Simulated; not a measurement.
The system is LaSi3Ir.

```
Ir La Si
1.0
    -2.13900    2.13900    4.91500
     2.13900   -2.13900    4.91500
     2.13900    2.13900   -4.91500
Ir La Si
1 1 3
Direct
  0.65530 0.65530 0.00000
  0.00000 0.00000 0.00000
  0.41120 0.41120 0.00000
  0.26150 0.76150 0.50000
  0.76150 0.26150 0.50000
```

```yaml
Program: an electronic-structure code
Task: relaxation of cell and atoms
Functional: PBEsol
Potentials_or_basis: built-in PAW
Cutoff: "420 eV (not typed: the program's choice for these potentials)"
k_mesh: 9 × 9 × 9
Occupations: fermi-dirac, width 0.05 eV
Spin: no spin polarisation
```

At the start: volume 17.99 Å³/atom.

Problem. How do energy, volume and symmetry change on relaxing?

Solution. It ends after 6 steps and the volume is 17.77 Å³/atom (-1.2 %); space group I4mm (No. 107, to 0.05 Å).

The path:
```tsv
step	energy change (eV)	largest force (eV/Å)	volume (Å³)
1	0.0000	0.3094	89.95
2	-0.0090	0.1125	88.40
3	-0.0105	0.0307	88.77
4	-0.0107	0.0115	88.85
5	-0.0107	0.0023	88.83
6	-0.0105	0.0023	88.83
```

Final structure:
```
Ir La Si
1.0
    -2.12748    2.12748    4.90638
     2.12748   -2.12748    4.90638
     2.12748    2.12748   -4.90638
Ir La Si
1 1 3
Direct
  0.65364 0.65364 0.00000
  0.99891 0.99891 0.00000
  0.41235 0.41235 0.00000
  0.26230 0.76230 0.50000
  0.76230 0.26230 0.50000
```

Caveat: the plane-wave basis is chosen anew once the cell has moved, so the energies of steps on either side of that aren't comparable; the PAW data sets come from PBE, with cores solved anew for the run's functional, which leaves a small shift of forces and pressure.

Run time: the PBEsol cell relaxation behind this (5 atoms in its input) took 27 s on 2 threads of Intel Xeon 6975P-C (Granite Rapids), with a peak memory of 0.51 GiB. The command was `dft run input.yaml --threads 2 --pin off --max-ram 5632MiB --backend cpu --events-out ev --progress --plain --runs-dir out`. The host was shared, and the program was a development build.
